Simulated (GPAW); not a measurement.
Wanted: an ASE script for a GPAW 26.7.0 run.

```
Task                : single point
Functional          : LDA
Potentials or basis : the program's PAW data sets (release 1.2.1) made for this functional
Cutoff              : 500 eV
Basis               : pw
k mesh              : 7 × 7 × 4
Occupations         : fermi-dirac, width 0.05 eV
Spin                : no spin polarisation
Maxiter             : 80
```

GaP:

```
Ga P
1.0
     3.84172    0.00000    0.00000
    -1.92086    3.32703    0.00000
     0.00000    0.00000    6.33293
Ga P
2 2
Direct
  0.33333 0.66667 0.00005
  0.66667 0.33333 0.50005
  0.33333 0.66667 0.37395
  0.66667 0.33333 0.87395
```

Measurements of this composition are mostly on another form, of space group No. 216.

The input as run:

run.py

```python
from ase import Atoms
from ase.dft.bandgap import bandgap
from ase.io import write
from ase.units import GPa
from gpaw import GPAW, PW

atoms = Atoms(['Ga', 'Ga', 'P', 'P'],
              cell=[[3.8417188846, 0.0, 0.0],
                    [-1.9208594423, 3.3270261483, 0.0],
                    [0.0, 0.0, 6.33293273]],
              scaled_positions=[[0.3333333333, 0.6666666667, 0.00005449],
                                [0.6666666667, 0.3333333333, 0.50005449],
                                [0.3333333333, 0.6666666667, 0.37394551],
                                [0.6666666667, 0.3333333333, 0.87394551]],
              pbc=True)

calc = GPAW(mode=PW(500),
            xc='LDA',
            kpts={'size': (7, 7, 4), 'gamma': True},
            occupations={'name': 'fermi-dirac', 'width': 0.05},
            nbands=18,
            convergence={'density': 1e-05, 'energy': 1e-05},
            maxiter=80,
            txt='gpaw.txt')
atoms.calc = calc
energy = atoms.get_potential_energy()
forces = atoms.get_forces()
stress = atoms.get_stress()
calc.write('gs.gpw')
write('result.traj', atoms)
print(f'Energy: {energy:.6f} eV')
print('Forces (eV/A):')
print(forces.round(4))
print('Stress (GPa):', (stress / GPa).round(3))
print('Fermi level:', round(calc.get_fermi_level(), 4), 'eV')
print(f'Gap: {bandgap(calc)[0]:.4f} eV, direct: {bandgap(calc, direct=True)[0]:.4f} eV')
```

Potentials or basis: the program's PAW data sets (release 1.2.1) made for this functional, pw.

The run is started by

```bash
$ OMP_NUM_THREADS=1 python run.py
```

It gave:

The pressure is -0.8 GPa and the band gap on the k mesh is 1.25 eV, direct.

Caveat: the cutoff is short for stress and forces, so pressures can be off by a GPa or more; an odd mesh through Γ misses points on the zone boundary, where band edges often lie.

It took 13 s on 1 thread of Arm Neoverse V2 (shared host), peak memory 0.16 GiB.
